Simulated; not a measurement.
The system is CaIrO3.

```
CELL_PARAMETERS angstrom
1.57330 -4.93450 0.00000
1.57330 4.93450 0.00000
0.00000 0.00000 7.30190
ATOMIC_POSITIONS crystal
Ir 0.00000 0.00000 0.00000
Ir 0.00000 0.00000 0.50000
Ca 0.75020 0.24980 0.25000
Ca 0.24980 0.75020 0.75000
O 0.62760 0.37240 0.55050
O 0.37240 0.62760 0.05050
O 0.37240 0.62760 0.44950
O 0.62760 0.37240 0.94950
O 0.07560 0.92440 0.25000
O 0.92440 0.07560 0.75000
```

- Program: an electronic-structure code
- Task: relaxation of cell and atoms
- Functional: PBEsol
- Potentials or basis: built-in PAW
- Cutoff: 420 eV (not typed: the program's choice for these potentials)
- k mesh: 9 × 9 × 4
- Occupations: fermi-dirac, width 0.05 eV
- Spin: no spin polarisation

At the start: volume 11.34 Å³/atom.

**Question.** Where does the relaxation end?

**Answer.** It ends after 9 steps and the volume is 11.12 Å³/atom (-1.9 %); space group Cmcm (No. 63, to 0.05 Å).

Step by step:
| step | energy change (eV) | largest force (eV/Å) | volume (Å³) |
| --- | --- | --- | --- |
| 1 | 0.0000 | 0.3142 | 113.38 |
| 2 | -0.0540 | 0.1547 | 110.81 |
| 3 | -0.0690 | 0.0208 | 111.23 |
| 4 | -0.0691 | 0.0190 | 111.27 |
| 5 | -0.0692 | 0.0106 | 111.26 |
| 6 | -0.0691 | 0.0013 | 111.30 |
| 7 | -0.0615 | 0.0013 | 111.30 |
| 8 | -0.0620 | 0.0003 | 111.22 |
| 9 | -0.0616 | 0.0003 | 111.22 |

Final structure:
```
Ir Ca O
1.0
     1.58645   -4.83799    0.00000
     1.58645    4.83799    0.00000
     0.00000    0.00000    7.24520
Ir Ca O
2 2 6
Direct
  0.00000 0.00000 0.00000
  0.00000 0.00000 0.50000
  0.75203 0.24797 0.25000
  0.24797 0.75203 0.75000
  0.62636 0.37364 0.54902
  0.37364 0.62636 0.04902
  0.37364 0.62636 0.45098
  0.62636 0.37364 0.95098
  0.07650 0.92350 0.25000
  0.92350 0.07650 0.75000
```

The cell as given is a measured one (11.34 Å³/atom); PBEsol puts the equilibrium volume -1.9 % from it, thermal expansion not counted.

Caveat: the plane-wave basis is chosen anew once the cell has moved, so the energies of steps on either side of that aren't comparable; the pressure holds a Pulay correction of +0.7 GPa for the finite cutoff; the PAW data sets come from PBE, with cores solved anew for the run's functional, which leaves a small shift of forces and pressure.

The PBEsol cell relaxation behind this (10 atoms in its input) needed 51 s on 4 threads of Arm Neoverse V2, with a peak memory of 0.71 GiB. Command: `dft run input.yaml --threads 4 --pin off --max-ram 11264MiB --backend cpu --events-out ev --progress --plain --runs-dir out`. The host was shared, and the program was a development build.
